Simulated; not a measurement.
# MgCu: how the energy converges with the cutoff

MgCu, P2/m, a = 4.418 Å, b = 3.097 Å, c = 4.421 Å, β = 90.1°. The structure is a Materials Project entry; whether it is the stable form wasn't checked. The program: PBE, PAW, cutoff varied, Γ-centred 10×14×10 mesh on 4 atoms, Gaussian smearing 0.10 eV; no spin polarisation. Single points at one geometry, the cutoff alone changed; ΔE is the energy at zero smearing over the run at 600 eV (runs within 0.3 meV/atom of it are left out). The runs up to 350 eV lie under the cutoff recommended for these PAW datasets.

| cutoff (eV) | ΔE (meV/atom) |
| --- | --- |
| 200 | 8593.49 |
| 250 | 1316.93 |
| 300 | 145.61 |
| 350 | 8.82 |
| 420 | ? |

Assume ΔE falls exponentially with the cutoff, fit y = ln ΔE against x, the cutoff in eV, to the other rows, and predict the missing value.

y = 9.059, 7.183, 4.981, 2.177. Means x = 275.0, y = 5.8500; Σ(Δx)² = 12500, ΣΔxΔy = -571.2; the slope is their ratio. y = 18.42 − 0.04570 x, a factor of ten per 50 eV. At 420 eV this gives ΔE = 0.46 meV/atom. The run gave 1.50, a ratio of 0.31. Between neighbouring rows the decay runs from a factor of ten per 41 eV to one per 91 eV, so one exponential is only a rough guide. The fast fall gives way to a slow tail, so a fit to low cutoffs promises convergence too early.

Run times: 7 of the runs behind this (PBE single point; inputs of 4 atoms) took 5.5 to 19 s of wall time each (median 9.3 s), on 2 threads (processor not recorded). The program was a development build.
